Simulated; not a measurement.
# Mg2Sn (Fm-3m): from strained cells to moduli

```xyz
3
Lattice="0.0000 3.3810 3.3810 3.3810 0.0000 3.3810 3.3810 3.3810 0.0000" Properties=species:S:1:pos:R:3 pbc="T T T"
Mg    1.6905    1.6905    1.6905
Mg    5.0715    5.0715    5.0715
Sn    0.0000    0.0000    0.0000
```

The conventional cell has a = 6.762 Å, b = 6.762 Å, c = 6.762 Å, α = 90.00°, β = 90.00°, γ = 90.00°. Mg (atom 1) has 4 Sn at 2.93 Å as nearest neighbours. Around Sn (atom 3) lie 8 Mg at 2.93 Å.

Unless marked otherwise, the numbers come from r²SCAN, all-electron LAPW, scalar-relativistic. k mesh 8×8×8, fixed occupations, basis error target 1 meV/atom. The cell was relaxed by PAW under this functional.

The cell is cubic and carries a residual pressure of -0.02 GPa at this level. Each strain component that symmetry leaves independent is applied at ±0.003, the ions relax wherever a strain frees them, and the stress (tension positive, GPa) is read. Shears are engineering strains, γ = 2ε.

| strain | size | σxx | σyy | σzz | σyz | σxz | σxy |
| --- | --- | --- | --- | --- | --- | --- | --- |
| xx | -0.003 | -0.2445 | -0.0530 | -0.0530 | 0.0000 | 0.0000 | 0.0000 |
| xx | +0.003 | 0.2861 | 0.0960 | 0.0960 | 0.0000 | 0.0000 | 0.0000 |
| yz | -0.003 | 0.0221 | 0.0220 | 0.0220 | -0.1197 | 0.0000 | 0.0000 |
| yz | +0.003 | 0.0221 | 0.0220 | 0.0220 | 0.1197 | 0.0000 | 0.0000 |

A central difference gives one constant, for example C11 ≈ (0.2861 − (-0.2445))/(0.006) = 88.4 GPa; the program then imposes the crystal's symmetry on the whole matrix.

(1) What are the independent elastic constants?

(2) Do they meet the Born conditions?

(3) What moduli does a random aggregate of grains have?

(4) With the density of 3.594 g/cm³, how fast does sound travel, and what Debye temperature follows?

(5) How far do the constants move if PAW replaces LAPW in the same cell?

(6) How do the constants change if the ions are clamped to the homogeneous strain?

## Answers

(1) C11 = 88.4, C12 = 24.8, C44 = 39.9 GPa.

(2) C11 − C12 = 63.6, C11 + 2C12 = 138.1 and C44 = 39.9 GPa must all be positive, so the crystal is elastically stable; that says nothing yet of its phonons.

(3) B = (C11 + 2C12)/3 = 46.0 GPa. G_V = (C11 − C12 + 3C44)/5 = 36.7 and G_R = 5(C11 − C12)C44/(4C44 + 3(C11 − C12)) = 36.2, so G_H = 36.4 GPa. Then E = 9BG/(3B + G) = 86.5 GPa, ν = (3B − 2G)/(6B + 2G) = 0.187 and B/G = 1.26, on the brittle side of Pugh's 1.75 (a rule of thumb, made for metals; it doesn't predict ductility here).

(4) 

```tsv
direction	slow (m/s)	middle (m/s)	fast (m/s)
[100]	3331	3331	4960
[110]	2975	3331	5182
[111]	3098	3098	5254
```

The mean of v⁻³ over directions and branches gives v_m = 3506 m/s and θ_D = (ħ/k_B) v_m (6π²n)^(1/3) = 353 K, n being atoms per volume. Young's modulus spans 78 to 93 GPa over directions, and the universal anisotropy index is 0.06.

(5) 

| constant | LAPW (GPa) | PAW (GPa) | difference |
| --- | --- | --- | --- |
| C11 | 88.4 | 88.3 | -0.1 |
| C12 | 24.8 | 24.8 | 0.0 |
| C44 | 39.9 | 39.8 | -0.1 |

(6) Clamped values, with the change against relaxed ions: C11 = 88.4 (+0.0), C12 = 24.8 (+0.0), C44 = 43.4 (+3.5) GPa.

Known limits: the gap is tiny at this level, and band order or a closed gap can change these values; the frozen-core PAW files of the compared runs were fitted under PBE, their cores solved anew for this functional.

Cost: 3 timed runs behind this (r2SCAN elastic-constant; inputs of 3 atoms) needed 63 s to 1.8 min of wall time each, on 2 threads of Arm Neoverse V1. Launch command: `dft run input.yaml --threads 2 --pin off --max-ram 5120MiB --backend cpu --events-out ev --progress --plain --runs-dir out`. The hosts were shared, and the program was a development build.
